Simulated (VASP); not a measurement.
Crystal: TaS2.

```
CELL_PARAMETERS angstrom
3.33852 0.00000 0.00000
-1.66926 2.89124 0.00000
0.00000 0.00000 12.55107
ATOMIC_POSITIONS crystal
Ta 0.00000 0.00000 0.75000
Ta 0.00000 0.00000 0.25000
S 0.33333 0.66667 0.37347
S 0.66667 0.33333 0.87347
S 0.66667 0.33333 0.62653
S 0.33333 0.66667 0.12653
```

The cell is a database's computed one.

| Quantity | Value |
| --- | --- |
| Program | VASP 6.6.1 |
| Task | relaxation of cell and atoms |
| Functional | PBE |
| Potentials or basis | VASP PAW PBE potentials, release 64 (Ta_pv, S) |
| Cutoff | 600 eV |
| k mesh | 9 × 9 × 3 |
| Occupations | fermi-dirac, width 0.05 eV |
| Spin | no spin polarisation |

At the start: pressure 1.4 GPa; volume 20.19 Å³/atom.

Problem. Where does the relaxation end?

Solution. Over 15 steps the energy falls by 5.6 meV/atom and the volume is 22.08 Å³/atom (+9.3 %); space group P6_3/mmc (No. 194, to 0.05 Å).

The path:
```csv
step,energy change (eV),largest force (eV/Å),pressure (GPa),volume (Å³)
1,0.0000,0.1992,1.45,121.15
2,0.0150,0.4871,-2.51,124.37
3,-0.0087,0.0673,-0.12,122.35
4,-0.0087,0.0626,-0.08,122.33
5,-0.0107,0.0781,0.11,122.31
6,-0.0114,0.0944,0.32,122.28
7,-0.0128,0.0957,0.27,122.56
8,-0.0166,0.0993,0.15,123.41
9,-0.0226,0.1038,-0.07,125.11
10,-0.0296,0.1012,-0.40,128.53
11,-0.0311,0.0442,-0.71,135.42
12,-0.0323,0.0561,-0.53,132.34
13,-0.0333,0.0592,0.28,132.43
14,-0.0335,0.0242,0.03,132.40
15,-0.0337,0.0058,0.04,132.46
```

Final structure:
```cif
data_structure
_symmetry_space_group_name_H-M 'P 1'
_symmetry_Int_Tables_number 1
_cell_length_a 3.3411
_cell_length_b 3.3411
_cell_length_c 13.7018
_cell_angle_alpha 90.000
_cell_angle_beta 90.000
_cell_angle_gamma 120.000
_cell_volume 132.46
loop_
_atom_site_label
_atom_site_type_symbol
_atom_site_fract_x
_atom_site_fract_y
_atom_site_fract_z
_atom_site_occupancy
Ta1 Ta 0.00000 0.00000 0.75000 1
Ta2 Ta 0.00000 0.00000 0.25000 1
S1 S 0.33333 0.66667 0.36400 1
S2 S 0.66667 0.33333 0.86400 1
S3 S 0.66667 0.33333 0.63600 1
S4 S 0.33333 0.66667 0.13600 1
```

Caveat: this functional lacks dispersion, which binds the layers, so the pressure and a relaxed spacing across them are unreliable.

Timing: the PBE cell relaxation behind this (6 atoms in its input) took 28 min of wall time on one MPI rank of AMD EPYC 7R13 (Zen 3). Command: `mpirun -np 1 vasp_std > vasp.out`. The host was shared with other jobs, which can slow a run.
